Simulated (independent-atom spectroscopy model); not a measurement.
## Ion backscattering of NiC₂S₂N₂

Material: NiC₂S₂N₂, density 2.599 g/cm³ (from a cell in the Crystallography Open Database). Simulated ion backscattering from a thin film (Rutherford cross sections with L'Ecuyer screening, mean atomic weights, no energy loss or resonances); ideal resolution, and atoms about as light as the ion give no peak.

Input settings:

```yaml
task: "rbs"
elements: ["Ni", "C", "S", "N"]
counts: [1, 2, 2, 2]
density: 2.599   # g/cm^3
ion: "He"
ion_energy: 1.0   # MeV
scattering_angle: 170   # deg
```

Conditions: 1 MeV ⁴He ions, scattering angle 170°.

```tsv
energy (keV)	assignment	relative intensity	kinematic factor	cross section (b/sr)
253	C	7.4	0.2526	0.150
311	N	10.7	0.3113	0.218
608	S	64.2	0.6076	1.30
763	Ni	100.0	0.7625	4.05
```

Problem. How do the shares of the listed intensity compare with the atomic fractions?

Solution. Ni: 54.8 % of the intensity, 14.3 % of the atoms; S: 35.2 % of the intensity, 28.6 % of the atoms; N: 5.9 % of the intensity, 28.6 % of the atoms; C: 4.1 % of the intensity, 28.6 % of the atoms. The Rutherford cross section grows roughly as Z².
